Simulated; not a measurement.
## From the elastic tensor of InP to moduli and sound speeds

Level of theory: DFT PBEsol, scalar-relativistic, plane waves, PAW. Cutoff 420 eV, 12×12×6 k-points (Γ-centred), fixed occupations. No spin polarisation.

The structure is hexagonal, space group P6_3mc (No. 186). Conventional cell: a = 4.149 Å, b = 4.149 Å, c = 6.811 Å, α = 90.00°, β = 90.00°, γ = 120.00°. In (site symmetry 3m) is surrounded by 4 P at 2.54 to 2.55 Å. P (site symmetry 3m) has 4 In at 2.54 to 2.55 Å as nearest neighbours.

Relaxed-ion constants (GPa, on the Cartesian axes of the calculation):
```
112.3  48.8  36.7   0.0   0.0   0.0
 48.8 112.3  36.7   0.0   0.0   0.0
 36.7  36.7 129.8   0.0   0.0   0.0
  0.0   0.0   0.0  26.4   0.0   0.0
  0.0   0.0   0.0   0.0  26.4   0.0
  0.0   0.0   0.0   0.0   0.0  31.7
```

Density 4.769 g/cm³; 4 atoms in 101.52 Å³.

The values that follow are for a polycrystal of randomly turned grains, by Hill's mean where one number stands.

```
Bulk modulus, Voigt / Reuss / Hill          : 66.5 / 66.5 / 66.5 GPa
Shear modulus, Voigt / Reuss / Hill         : 32.4 / 31.1 / 31.7 GPa
Young's modulus                             : 82 GPa
Poisson ratio                               : 0.294
Pugh ratio B/G                              : 2.10
Universal anisotropy index                  : 0.21
Longitudinal and transverse sound speeds    : 4777 and 2580 m/s
Debye temperature from the mean sound speed : 292 K
```

This wurtzite form isn't the usual stable structure of the compound.

Cost: 1 run of about 6.7 core-minutes, on AMD EPYC 9R45 (Zen 5) (shared hosts).